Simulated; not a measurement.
# Relaxation of Al4C3

The start is Al4C3, a database entry, slightly rescaled. Where does it settle when we relax the atoms in a fixed cell, and what is it like there?

Program: an electronic-structure code. Level of theory: DFT, PBE, no spin polarisation, plane waves, PAW. These are calculated values, not measurements.

### Step 1. Geometry

The structure is trigonal, space group R3m (No. 160). Conventional cell: a = 3.305 Å, b = 3.305 Å, c = 24.715 Å, α = 90.00°, β = 90.00°, γ = 120.00°. Al (site symmetry 3m) has 4 C at 1.88 to 2.13 Å as nearest neighbours. C (site symmetry 3m) has 5 Al at 1.88 to 2.17 Å as nearest neighbours. Around Al (site symmetry 3m) lie 4 C at 1.94 to 2.17 Å. Al (site symmetry 3m) is surrounded by 4 C at 1.95 to 2.12 Å. Around C (site symmetry 3m) lie 5 Al at 1.94 to 2.17 Å. C (site symmetry 3m) has 6 Al at 2.12 to 2.13 Å as nearest neighbours. Only part of the 7 independent sites is listed.

Its coordinates follow in the input file.

It starts from an earlier solution of the starting cell (checkpoint.read).

### Step 2. The walk to rest

input.yaml reads:

```yaml
crystal:
  lattice:
    - [0.0, -1.685166, 2.843492]
    - [0.645966, -1.556434, -2.843492]
    - [8.456451, 0.0, 0.0]
  atoms:
    - { symbol: Al, position: [0.295, 0.59, 0.115] }
    - { symbol: C, position: [0.219, 0.438, 0.343] }
    - { symbol: Al, position: [0.871, 0.742, 0.387] }
    - { symbol: Al, position: [0.704, 0.408, 0.888] }
    - { symbol: C, position: [0.783, 0.566, 0.651] }
    - { symbol: C, position: [0.0, 0.0, 0.0] }
    - { symbol: Al, position: [0.131, 0.262, 0.607] }
  symmetry: { tolerance: 0.0003 }
kpoints:
  mp_grid: { grid: [6, 6, 6], shift: [0, 0, 0] }
magnetization:
  spin_polarized: false
scf:
  occupations: { method: fermi_dirac }
  lower_state_search: "off"
hamiltonian:
  pseudopotentials: { kind: paw }
  xc: pbe
basis:
  ecutwfc: 420
  fft_grid_basis: typed
relax:
  max_steps: 40
output:
  forces: true
  stress: true
  eigenvalues: true
  populations: true
  elf: true
  write_potential: true
  volumetric_format: npy
  dos:
    e_range: [-12, 8]
    de: 0.05
    projected: { site_lists: { Al: [Al], C: [C] } }
  write_density: true
  bader: false
checkpoint:
  read: saved_state
```

On the command line:

```
dft run input.yaml --threads 2 --pin off --max-ram 2560MiB --backend cpu --events-out ev --progress --plain --runs-dir out
```

Standard output, shortened:

```text
Warning: crystal.lattice misses the space group found at crystal.symmetry.tolerance 3.0e-4 in a digit that the deck types, which is why this is a warning: making the lattice exact moves one of its numbers by a whole unit of that number's last typed decimal, or more. The operation that it [...]
Warning: output.stress: scf.convergence.dr2_threshold = 1e-7 eV (the SCF's general default) is looser than the 7e-10 eV advised for a printed stress (1e-10 eV for each atom of the cell: 7). What an SCF threshold leaves in a stress goes as its square root, and in the free energy as the [...]
Warning: checkpoint.read: basis.xc_grid differs: saved 1, current 2 (points along each axis for each point of the dense box; where the key is left out runs that use forces, runs that use the stress, dielectric runs by a finite field, finite-displacement phonons, runs of [...]
Warning: RAYON_NUM_THREADS=2 ignored (pool sized by the plan → 2); use --threads N
[...]
Pseudopotentials: kind: paw
Pseudopotential: Al, paw, valence charge 3, recommended cutoff 420 eV (normal), Al.paw
Pseudopotential: C, paw, valence charge 4, recommended cutoff 420 eV (normal), C.paw
Functional definition: PBE
[...]
Crystal: 7 atoms, lattice volume = 77.947 Å³
Basis set: ecut = 420 eV, 1539 PW (Γ), exchange–correlation on 48×48×120 points (8 copies of the dense FFT grid, shifted against one another)
Bands: 19, of which v1, the nominal top of the filled ones, is band 12 counted from 1 (11 counted from 0)
Symmetry: 6 space group operations
Space group: R3m (ITA 160), of the structure as read, at distance tolerance 1.3e-3 Å
k-points: 32 of 216 (time reversal used)
[...]
SCF iter   1: F=—  HF=-2903.285095 eV  |F-HF|=—  |Δ(HF+E_count)|=         —  Δρ=5.79e-4  dr2=1.36e-4  ethr=1.00e-6  ⟨swp⟩=2.2  Hψ=4824  notcnv=0
[...]
relax step   1: F+E_penalty+E_count = -2903.28521646 eV  Δ(F+E_penalty+E_count) = +0.000e0 eV  max|allowed force component| = 1.728e0 eV/Å  Δτ_max = 0.0000 Å  (6 SCF iters, accepted)
[...]
relax step   2: F+E_penalty+E_count = -2903.36768150 eV  Δ(F+E_penalty+E_count) = -8.247e-2 eV  max|allowed force component| = 3.104e-1 eV/Å  Δτ_max = 0.0584 Å  (6 SCF iters, dr2 threshold 1.00e-4 eV, accepted)
```

### Step 3. The output, continued

The log, continued, shortened:

```text
SCF iter   1: F=—  HF=-2903.371794 eV  |F-HF|=—  |Δ(HF+E_count)|=         —  Δρ=1.19e-3  dr2=1.67e-3  ethr=2.76e-5  ⟨swp⟩=2.0  Hψ=1672  notcnv=0  defer=51
[...]
relax step   3: F+E_penalty+E_count = -2903.37119458 eV  Δ(F+E_penalty+E_count) = -3.513e-3 eV  max|allowed force component| = 1.064e-1 eV/Å  Δτ_max = 0.0098 Å  (6 SCF iters, dr2 threshold 6.02e-6 eV, accepted)
[...]
relax step   4: F+E_penalty+E_count = -2903.37199999 eV  Δ(F+E_penalty+E_count) = -8.054e-4 eV  max|allowed force component| = 9.457e-3 eV/Å  Δτ_max = 0.0050 Å  (6 SCF iters, dr2 threshold 7.07e-7 eV, accepted)
[...]
relax step   5: F+E_penalty+E_count = -2903.37199999 eV  Δ(F+E_penalty+E_count) = -3.374e-10 eV  max|allowed force component| = 9.442e-3 eV/Å  Δτ_max = 0.0000 Å  (6 SCF iters, accepted)
SCF converged after 6 iterations
Free energy (F): -2903.372000 eV
[...]
E sigma→0 (E₀):  -2903.371873 eV
[...]
  F+E_penalty+E_count = -2903.37199999 eV   max|allowed force component| = 9.442e-3 eV/Å
  atoms:
    - { symbol: Al, position: [0.2940159446688475, 0.588031889337695, 0.11795216599345727] }
    - { symbol: C, position: [0.21714761743430044, 0.434295234868601, 0.34855714769709845] }
    - { symbol: Al, position: [0.8706363263144467, 0.7412726526288931, 0.3880910210566604] }
    - { symbol: Al, position: [0.7068352625634717, 0.41367052512694347, 0.8794942123095847] }
    - { symbol: C, position: [0.7836935802568308, 0.5673871605136618, 0.6489192592295071] }
    - { symbol: C, position: [0.00042822167800774804, 0.0008564433560154958, -0.0012846650340232444] }
    - { symbol: Al, position: [0.13024304708409495, 0.2604860941681899, 0.609270858747715] }
--- Löwdin populations: 7 sites ---
  site symbol       q [e]
     0     Al      2.1049
     1      C      5.2201
     2     Al      2.0253
     3     Al      2.1048
     4      C      5.2200
     5      C      5.0772
     6     Al      2.0254
  spilling = 0.009262 (of n_electrons = 24.000000)
```

It took 6.1 s on 2 threads of Intel Xeon 6975P-C (Granite Rapids), shared host; peak memory 0.4 GiB.

The steps of the relaxation:

```tsv
step	energy from step 1 (eV/cell)	largest force component (eV/Å)
1	0.0000	1.7284
2	-0.0825	0.3104
3	-0.0860	0.1064
4	-0.0868	0.0095
5	-0.0868	0.0094
```

Step 1 is the start. Step 5 solves the same geometry again.

Largest move: Al4, 0.07 Å.

### Step 4. Total and projected density of states

States per cell by energy window, from dos.tsv and pdos.tsv (tetrahedra; eV from the Fermi level):

```tsv
from	to	total	Al s	Al p	C s	C p
-9.0	-8.0	0.07	0.01	0.02	0.00	0.03
-8.0	-7.0	1.30	0.22	0.35	0.07	0.65
-7.0	-6.0	1.90	0.30	0.47	0.12	1.00
-6.0	-5.0	2.51	0.34	0.54	0.19	1.42
-5.0	-4.0	2.35	0.18	0.60	0.15	1.40
-4.0	-3.0	2.85	0.17	0.67	0.09	1.90
-3.0	-2.0	4.01	0.18	0.77	0.07	2.94
-2.0	-1.0	2.72	0.06	0.37	0.02	2.21
-1.0	0.0	0.30	0.00	0.02	0.00	0.27
0.0	1.0	0.04	0.00	0.02	0.01	0.00
1.0	2.0	0.99	0.09	0.48	0.14	0.14
2.0	3.0	1.68	0.23	0.79	0.23	0.22
3.0	4.0	2.37	0.50	0.94	0.34	0.33
```

On the mesh the valence top lies at -0.69 eV and the conduction bottom at 0.62 eV on this scale.

### Step 5. Charges

By element, from the tables in the log (a charge is positive for electrons lost): Löwdin charges also hold the electrons that the projection spills.

```tsv
element	atoms	Löwdin charge (e)
Al	4	+0.90 to +0.97
C	3	-1.22 to -1.08
```

The Löwdin projection spills 0.9 % of the electrons and depends on the orbitals chosen; where it disagrees with Bader's partition, neither is an observable.

### Step 6. Fields in real space

Maps in the plane spanned by a and b at height 0.349 along c (axes of the input's cell), one cell: a runs left to right (10 points from zero), b bottom to top (10 points), 120° apart. Near the nuclei they are pseudo-fields.

Valence density. Values in e/Å³, 10 rows by 10 columns:
```
0.12 0.16 0.19 0.17 0.16 0.16 0.17 0.19 0.16 0.12
0.09 0.21 0.31 0.33 0.34 0.33 0.31 0.21 0.09 0.07
0.21 0.45 0.62 0.74 0.74 0.62 0.45 0.21 0.08 0.08
0.49 0.86 1.31 1.48 1.31 0.86 0.49 0.21 0.12 0.21
0.77 1.47 1.85 1.85 1.47 0.77 0.38 0.20 0.20 0.38
1.03 1.75 1.80 1.75 1.03 0.46 0.23 0.17 0.23 0.46
1.09 1.68 1.68 1.09 0.50 0.23 0.13 0.13 0.23 0.50
0.91 1.16 0.91 0.49 0.23 0.11 0.08 0.11 0.23 0.49
0.63 0.63 0.43 0.23 0.12 0.07 0.07 0.12 0.23 0.43
0.34 0.31 0.23 0.14 0.10 0.09 0.10 0.14 0.23 0.31
```

ELF. Ten even steps from '0' (0.01) to '9' (0.89):
```
0023333200
0377777300
3998899300
9986899303
9811898228
8404885258
8668852258
9998520258
9995100159
8742101247
```

Atoms within 0.2 Å of the plane, in fractions of a and b: C at (0.22, 0.43).

Along short contacts, where the density is least:

```tsv
contact	length (Å)	minimum at (fraction)	density (e/Å³)	ELF
Al4–C5	1.899	none clear	–	–
```

### Step 7. Summary of results

| quantity | value |
| --- | --- |
| moves | 3 |
| energy gained | 12.4 meV/atom |
| largest move | 0.07 Å (Al) |
| space group (0.01 Å), before / after | R3m / R-3m |
| pressure left in the fixed cell | 8.0 GPa |
| gap (mesh) | 1.31 eV, indirect |
| least direct gap | 1.99 eV |

What this shows: In the fixed cell the largest move of an atom is 0.07 Å; the energy fell by 12.4 meV per atom. The fixed cell still holds a mean pressure of 8.0 GPa, so it would expand if let free. Within 0.01 Å the space group went from R3m to R-3m. It is gapped: 1.31 eV, with the least direct gap at 1.99 eV; within 0.7 eV of the edges the states project mainly on C p (89 %) below and Al p (48 %) and C s (22 %) above. Gaps from semilocal functionals tend to lie below the measured ones.

Caveats: the SCF threshold is loose for a stress.
